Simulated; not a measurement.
# Li2O: the effect of functional

Li2O:

```
O Li
1.0
     0.00000    2.31124    2.31124
     2.31124    0.00000    2.31124
     2.31124    2.31124    0.00000
O Li
1 2
Direct
  0.00000 0.00000 0.00000
  0.25000 0.25000 0.25000
  0.75000 0.75000 0.75000
```

The cell comes from a database or a generator and needn't be the stable form of this composition.

The cell isn't the ideal one: volume scaled by 0.98.

Alike in all runs:

```yaml
Program: an electronic-structure code
Task: single point
Potentials_or_basis: all-electron LAPW, scalar-relativistic
Basis_error_allowed: 0.002 eV/atom
k_mesh: 10 × 10 × 10
Occupations: fermi-dirac, width 0.05 eV
Spin: no spin polarisation
```

```csv
functional,cutoff,gap on the mesh (eV),pressure (GPa)
LDA,256 eV (chosen from the basis error),4.81,-6.7
PBEsol,256 eV (chosen from the basis error),?,?
r2SCAN,257 eV (chosen from the basis error),5.70,-2.6
```

**Question.** What does the run with functional PBEsol give?

**Answer.** gap on the mesh 4.83 eV; pressure -2.3 GPa.

A k mesh can miss the band edges.

Runs at the PBE level aren't shown here.

Wall-clock times with 3 atoms in the input: PBEsol single point, 1.3 s; LDA single point, 1.3 s; r2SCAN single point, 1.6 s. They ran on 2 threads of Intel Xeon 6975P-C (Granite Rapids). Each time covers all that its run computed. The hosts were shared with other jobs. The program was a development build.
